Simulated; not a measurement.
Geometry optimisation: input, command and trajectory.

```yaml
crystal:
  lattice:
    - [3.9309630555, 0.0, 0.0]
    - [-1.9654815277, 3.4043138674, 0.0]
    - [0.0, 0.0, 6.2598469469]
  atoms:
    - { symbol: Ca, position: [0.0, 0.0, 0.0] }
    - { symbol: Zn, position: [0.3333333333, 0.6666666667, 0.6317480158] }
    - { symbol: Zn, position: [0.6666666667, 0.3333333333, 0.3682519842] }
    - { symbol: Sb, position: [0.3333333333, 0.6666666667, 0.2372754834] }
    - { symbol: Sb, position: [0.6666666667, 0.3333333333, 0.7627245166] }
basis:
  ecutwfc: 420
kpoints:
  mp_grid: { grid: [12, 12, 6] }
hamiltonian:
  xc: pbesol
scf:
  occupations: { method: gaussian, width: 0.1 }
output:
  forces: true
  stress: true
  eigenvalues: true
relax:
  adjacent_minimum: "off"
  f_tol: 0.008
  max_steps: 50
  cell: { stress_tol: 0.08, p_target: 60.0 }
```

```bash
dft run input.yaml --threads 1 --pin off --max-ram 2560MiB --backend cpu --events-out ev --progress --plain --runs-dir out
```

These are results of DFT PBEsol, scalar-relativistic, plane waves, PAW, not measurements.

Of 7 frames 7 are shown, positions in Å and forces in eV/Å; the SCF threshold varies from step to step. Steps run on the plane waves of an earlier cell, with a Pulay correction in the pressure. The basis is chosen afresh for the last frame, the zero of the energies, and at times for earlier ones too; energy and pressure can step there, also at an unchanged geometry. Where two frames share a geometry here, they differ by under 2 meV/atom and 0.3 GPa. The relaxation lowers the enthalpy F + PV at the target pressure, so the free energy itself can rise.

```xyz
5
Lattice="3.9310 0.0000 0.0000 -1.9655 3.4043 0.0000 0.0000 0.0000 6.2598" Properties=species:S:1:pos:R:3:forces:R:3 pbc="T T T" step=1 free_energy_over_end_meV_per_atom=-338.23 pressure_GPa=45.56
Ca    0.0000    0.0000    0.0000    0.0000    0.0000    0.0000
Zn    0.0000    2.2695    3.9546    0.0000    0.0000    0.0093
Zn    1.9655    1.1348    2.3052    0.0000    0.0000   -0.0093
Sb    0.0000    2.2695    1.4853    0.0000    0.0000   -0.4711
Sb    1.9655    1.1348    4.7745    0.0000    0.0000    0.4711
5
Lattice="3.8168 0.0000 0.0000 -1.9084 3.3054 0.0000 0.0000 0.0000 5.9549" Properties=species:S:1:pos:R:3:forces:R:3 pbc="T T T" step=2 free_energy_over_end_meV_per_atom=283.04 pressure_GPa=71.82
Ca    0.0000    0.0000    0.0000    0.0000    0.0000    0.0000
Zn    0.0000    2.2036    3.7712    0.0000    0.0000   -0.3917
Zn    1.9084    1.1018    2.1837    0.0000    0.0000    0.3917
Sb    0.0000    2.2036    1.3273    0.0000    0.0000    0.6501
Sb    1.9084    1.1018    4.6276    0.0000    0.0000   -0.6501
5
Lattice="3.8660 0.0000 0.0000 -1.9330 3.3481 0.0000 0.0000 0.0000 6.0882" Properties=species:S:1:pos:R:3:forces:R:3 pbc="T T T" step=3 free_energy_over_end_meV_per_atom=-21.16 pressure_GPa=59.22
Ca    0.0000    0.0000    0.0000    0.0000    0.0000    0.0000
Zn    0.0000    2.2320    3.8426    0.0000    0.0000   -0.0662
Zn    1.9330    1.1160    2.2457    0.0000    0.0000    0.0662
Sb    0.0000    2.2320    1.3994    0.0000    0.0000   -0.0458
Sb    1.9330    1.1160    4.6888    0.0000    0.0000    0.0458
5
Lattice="3.8636 0.0000 0.0000 -1.9318 3.3460 0.0000 0.0000 0.0000 6.0763" Properties=species:S:1:pos:R:3:forces:R:3 pbc="T T T" step=4 free_energy_over_end_meV_per_atom=-2.57 pressure_GPa=59.98
Ca    0.0000    0.0000    0.0000    0.0000    0.0000    0.0000
Zn    0.0000    2.2307    3.8327    0.0000    0.0000   -0.0387
Zn    1.9318    1.1153    2.2435    0.0000    0.0000    0.0387
Sb    0.0000    2.2307    1.3929    0.0000    0.0000   -0.0131
Sb    1.9318    1.1153    4.6833    0.0000    0.0000    0.0131
5
Lattice="3.8631 0.0000 0.0000 -1.9316 3.3456 0.0000 0.0000 0.0000 6.0773" Properties=species:S:1:pos:R:3:forces:R:3 pbc="T T T" step=5 free_energy_over_end_meV_per_atom=-2.07 pressure_GPa=59.93
Ca    0.0000    0.0000    0.0000    0.0000    0.0000    0.0000
Zn    0.0000    2.2304    3.8293    0.0000    0.0000   -0.0109
Zn    1.9316    1.1152    2.2480    0.0000    0.0000    0.0109
Sb    0.0000    2.2304    1.3905    0.0000    0.0000    0.0207
Sb    1.9316    1.1152    4.6868    0.0000    0.0000   -0.0207
5
Lattice="3.8613 0.0000 0.0000 -1.9306 3.3440 0.0000 0.0000 0.0000 6.0816" Properties=species:S:1:pos:R:3:forces:R:3 pbc="T T T" step=6 free_energy_over_end_meV_per_atom=-0.57 pressure_GPa=60.03
Ca    0.0000    0.0000    0.0000    0.0000    0.0000    0.0000
Zn    0.0000    2.2293    3.8298    0.0000    0.0000    0.0021
Zn    1.9306    1.1147    2.2518    0.0000    0.0000   -0.0021
Sb    0.0000    2.2293    1.3923    0.0000    0.0000   -0.0034
Sb    1.9306    1.1147    4.6893    0.0000    0.0000    0.0034
5
Lattice="3.8613 0.0000 0.0000 -1.9306 3.3440 0.0000 0.0000 0.0000 6.0816" Properties=species:S:1:pos:R:3:forces:R:3 pbc="T T T" step=7 free_energy_over_end_meV_per_atom=0.00 pressure_GPa=60.02
Ca    0.0000    0.0000    0.0000    0.0000    0.0000    0.0000
Zn    0.0000    2.2293    3.8298    0.0000    0.0000    0.0019
Zn    1.9306    1.1147    2.2518    0.0000    0.0000   -0.0019
Sb    0.0000    2.2293    1.3923    0.0000    0.0000   -0.0039
Sb    1.9306    1.1147    4.6893    0.0000    0.0000    0.0039
```

It took 2.6 min on 1 thread of Arm Neoverse V1 (shared host), peak memory 0.54 GiB.